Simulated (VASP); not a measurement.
# PbSe: on-the-fly training of a machine-learned force field, by k mesh

PbSe, Pm-3m (no. 221), 16 atoms in the cell. PBE, machine-learned force field (on-the-fly training); PAW potentials Pb, Se (PBE set).

| k mesh | MD steps with a DFT calculation | MD steps | Force error on the training data while learning (meV/Å) | Energy error on the training data while learning (meV/atom) | Last threshold of the force error (eV/Å) |
|---|---|---|---|---|---|
| 2 × 2 × 2 | 222 | 3000 | 37.6 | 1.281 | 0.0285 |
| 3 × 3 × 3 | 243 | 3000 | 34.4 | 1.082 | 0.0251 |

Limits: this is another structure than the stable one of the compound; these errors are on the data that the field was fitted to, not on fresh structures.

## Input of the first row

INCAR:
```
SYSTEM = PbSe
PREC = Normal
ENCUT = 280
EDIFF = 1E-6
ISMEAR = 0
SIGMA = 0.2
ALGO = Normal
LREAL = Auto
LASPH = .True.
NELM = 80
NELMIN = 4
LWAVE = .False.
LCHARG = .False.
GGA = PE
KPAR = 4
IBRION = 0
NSW = 3000
POTIM = 3
TEBEG = 350
TEEND = 910
ISYM = 0
MDALGO = 3
LANGEVIN_GAMMA = 10 10
ISIF = 2
RANDOM_SEED = 389513 0 0
ML_LMLFF = .True.
ML_MODE = train
NWRITE = 0
ML_MCONF = 600
ML_MB = 1200
```

KPOINTS:
```
k-points
0
Monkhorst-Pack
  2 2 2
```

POSCAR:
```
PbSe
1.0
    7.568644000000      0.000000000000      0.000000000000
    0.000000000000      7.568644000000      0.000000000000
    0.000000000000      0.000000000000      7.568644000000
Pb Se
8 8
Direct
   -0.006357266310     -0.010498781517     -0.001968872803
    0.003333055998      0.009005945048      0.500869691316
   -0.004381080578      0.493778697833      0.005935640023
    0.012959650709      0.502162359143      0.490222856321
    0.492403406432      0.012684061417      0.001608339146
    0.486268598372     -0.000663496865      0.490778591461
    0.495011353996      0.496131361259     -0.005654751670
    0.504386876727      0.499499889503      0.495327316824
    0.253247380851      0.256578631314      0.236975024551
    0.247964786350      0.242225180447      0.748627321685
    0.239778205342      0.750164021936      0.249699662917
    0.247587379581      0.741692621518      0.746859223419
    0.741348551458      0.239256658819      0.251781976263
    0.741205690706      0.259277456579      0.755680708374
    0.734162420435      0.752157286320      0.241266203344
    0.750262059255      0.750345890169      0.734236834591
```

Commands:
```
cat potpaw_PBE.64/Pb/POTCAR potpaw_PBE.64/Se/POTCAR > POTCAR
# POSCAR: the crystal's sites, moved at random by about 0.06 A along each axis
mpirun -np 4 vasp_std > vasp.out
cp ML_ABN ../ML_AB.train
```

Changes of the last row against the first:
```
(KPOINTS)
-Monkhorst-Pack
-  2 2 2
+Gamma
+  3 3 3
```

VASP 6.6.1 took 1230 s on 4 cores (AMD EPYC 9R45 (Zen 5)), a shared host.
